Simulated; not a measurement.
# CsAsF6 and its elements: a formation energy from the elements

Run with the program's Python interface.

`formation.py`
```python
from collections import Counter

import dft as az
import numpy as np

config = {
    "cutoff": 750,
    "tolerance": 1e-09,
    "k_spacing": 0.26,
    "occupations": "gaussian",
    "width_ev": 0.05,
}

GASES = {"F2"}


def compute(name, crystal):
    calc = (
        crystal.calculation()
        .functional(az.Functional.R2SCAN)
        .basis(config["cutoff"])
        .accuracy("medium")
        .scf(tolerance=config["tolerance"])
        .kpoints(spacing=config["k_spacing"])
        .occupations(config["occupations"], width=config["width_ev"])
        .stress()
    )
    if name in GASES:
        return calc.kpoints(1, 1, 1).relax(force_tolerance=0.03).run(threads=1, backend="cpu")
    calc = calc.relax(force_tolerance=0.03, cell=True)
    return calc.run(threads=1, backend="cpu")


def counts(outcome):
    return Counter(site.symbol for site in outcome.lattice.sites)

def formation_energy(outcome, mu):
    n = counts(outcome)
    return (outcome.report["energy_sigma0_ev"] - sum(k * mu[element] for element, k in n.items())) / sum(n.values())


def volume_per_atom(outcome):
    return abs(np.linalg.det(outcome.lattice.cell_ang)) / len(outcome.lattice.sites)

phases = {}
csasf6 = (
    az.Lattice.of((3.85586, 2.22618, 2.62205), (-3.85586, 2.22618, 2.62205), (0.0, -4.45236, 2.62205))
    .atom("Cs", (0.5, 0.5, 0.5))
    .atom("As", (0.0, 0.0, 0.0))
    .atom("F", (0.1896, 0.27548, 0.92234))
    .atom("F", (0.27548, 0.92234, 0.1896))
    .atom("F", (0.07766, 0.8104, 0.72452))
    .atom("F", (0.72452, 0.07766, 0.8104))
    .atom("F", (0.8104, 0.72452, 0.07766))
    .atom("F", (0.92234, 0.1896, 0.27548))
)
phases["CsAsF6"] = csasf6
cs = (
    az.Lattice.of((-3.0335, 3.0335, 3.0335), (3.0335, -3.0335, 3.0335), (3.0335, 3.0335, -3.0335))
    .atom("Cs", (0.0, 0.0, 0.0))
)
phases["Cs"] = cs
as_cell = (
    az.Lattice.from_parameters(3.76159, 3.76159, 10.54219, alpha=90, beta=90, gamma=120)
    .space_group(166)
    .atom("As", (2 / 3, 1 / 3, 0.10733))
    .primitive()
)
phases["As"] = as_cell
f2 = (
    az.Lattice.orthorhombic(9.0, 9.5, 10.0)
    .space_group(47, hermann_mauguin="Pmmm")
    .atom("F", (0.5, 0.5, 0.429))
)
phases["F2"] = f2

done = {name: compute(name, crystal) for name, crystal in phases.items()}

references = {"Cs": "Cs", "As": "As", "F": "F2"}
mu = {element: done[name].report["energy_sigma0_ev"] / len(done[name].lattice.sites) for element, name in references.items()}

target = done["CsAsF6"]
heat = formation_energy(target, mu)
n = counts(target)
print("cell content:", dict(n), " volume", round(volume_per_atom(target), 3), "A^3/atom")
print("formation energy", round(heat, 4), "eV/atom,", round(heat * sum(n.values()), 4), "eV per cell")
print("bound against the elements" if heat < 0 else "unbound against the elements")
```

`python formation.py` gives:
```text
DeckWarning: relax.cell: scf.convergence.dr2_threshold = 1e-9 eV is looser than the 8e-10 eV advised for a relaxation that steers and ends on the stress (1e-10 eV for each atom of the cell: 8). What an SCF threshold leaves in a stress goes as its square root, [...]
DeckWarning: relax.cell: scf.convergence.dr2_threshold = 1e-9 eV is looser than the 1e-10 eV advised for a relaxation that steers and ends on the stress (1e-10 eV for each atom of the cell: 1). What an SCF threshold leaves in a stress goes as its square root, [...]
DeckWarning: relax.cell: scf.convergence.dr2_threshold = 1e-9 eV is looser than the 2e-10 eV advised for a relaxation that steers and ends on the stress (1e-10 eV for each atom of the cell: 2). What an SCF threshold leaves in a stress goes as its square root, [...]
DeckWarning: output.stress: scf.convergence.dr2_threshold = 1e-9 eV is looser than the 2e-10 eV advised for a printed stress (1e-10 eV for each atom of the cell: 2). What an SCF threshold leaves in a stress goes as its square root, and in the free energy as [...]
cell content: {<Element.CS: 'Cs'>: 1, <Element.AS: 'As'>: 1, <Element.F: 'F'>: 6}  volume 16.966 A^3/atom
formation energy -2.6683 eV/atom, -21.3461 eV per cell
bound against the elements
```
(Warnings from the package without file and line, shortened.)

Notes:
- These settings explore the input space; cutoff and mesh may be short of convergence.
- For the metals among these phases the mesh is modest: differences between phases can be off by up to 40 meV an atom.
- The cells come from databases of deposited and of computed structures, and not all need be stable phases.
- The compound is the structure given, not necessarily its lowest; energies are at zero temperature, with no correction for gases. A semilocal functional's error on such energies is often 0.05 to 0.1 eV an atom, and 0.1 to 0.3 eV against gases such as O2 or F2.
- The whole script took 6.2 min on 1 thread of Arm Neoverse V2, with other jobs on the host, peak memory 2.6 GiB.
